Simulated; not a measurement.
**FeRh: how the free axis answers a strain**

FeRh, Pm-3m, a = 3.008 Å. The structure is a Materials Project entry; whether it is the stable form wasn't checked. The program: PBE, PAW, 420 eV, Γ-centred 14×14×14 mesh on 2 atoms, Gaussian smearing 0.10 eV; collinear spin, largest moment 3.2 μB. Series: biaxial strain in the a-b plane, c and atoms relaxed; x is the strain in per cent. y is the change of c in per cent of 3.008 Å.

```
x (%) y (%)
 -3.0      ?
 -1.5   2.07
  0.0   0.00
  1.5  -1.86
  3.0  -3.61
```

Task: Fit y = c1 x + c2 x² to the other rows, say what c1 measures, and predict the missing y.

Result: Least squares on the rows shown. y = −1.316 x + 0.03859 x². With no stress along c, c1 = −2C12/C11 = -1.316. At x = -3.0 the fit asked for gives 4.30 %. The run gave 4.77 %, so the fit is 0.47 % too low, 5.6 % of the span of the series, against an rms of 0.02 % on the fitted rows. The row lies outside the fitted range. With a term in x³ added, a fit to the same known rows (none to spare) predicts 4.45 %, which recovers part of the miss; the known rows don't hold the rest.

Only parallel moments were tried here. The moments are parallel here; the real alloy orders antiferromagnetically, with another cell and stiffness.

Wall-clock times with 2 atoms in the input, where recorded: PBE single point, 15 s; PBE cell relaxation (4 runs), 2.9 to 3.9 min each. They ran on one thread (processor not recorded). The times give a sense of scale, and aren't a controlled comparison. The program was a development build.
